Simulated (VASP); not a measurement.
A run of VASP 6.6.1:

Contents of INCAR:

```
ALGO = Normal
EDIFF = 1E-7
EDIFFG = -0.005
ENCUT = 600
GGA = PE
IBRION = 2
ISIF = 3
ISMEAR = 0
LASPH = T
LCHARG = F
LREAL = F
LWAVE = F
NELM = 80
NSW = 90
PREC = Accurate
SIGMA = 0.03
```

KPOINTS

```
k-points
0
Gamma
  9 9 4
```

File POSCAR:

```
CuCl                                    
1.0
    3.8224606336     -0.0000000000     -0.0000000000
   -1.9112303168      3.3103480137      0.0000000000
   -0.0000000000      0.0000000000      6.3258686253
  Cu              Cl            
     2     2
Direct
     0.3333333332999970    0.6666666667000030    0.0078892053678364
     0.6666666667000030    0.3333333332999970    0.5078892053678365
     0.3333333332999970    0.6666666667000030    0.3771107946321616
     0.6666666667000030    0.3333333332999970    0.8771107946321615
```

Potentials or basis: VASP PAW PBE potentials, release 64 (Cu, Cl).

Run with:

```bash
$ cat potpaw_PBE.64/Cu/POTCAR potpaw_PBE.64/Cl/POTCAR > POTCAR
$ mpirun -np 1 vasp_std > vasp.out
```

Hardware: 1 thread of Intel(R) Xeon(R) Platinum 8559C (Emerald Rapids) (shared host).

Estimate the wall time of this run.

Run time: 57 s on 1 thread of Intel(R) Xeon(R) Platinum 8559C (Emerald Rapids) (shared host), peak memory 0.25 GiB. Counts: scf iterations 16, k points 36, ion steps 1.
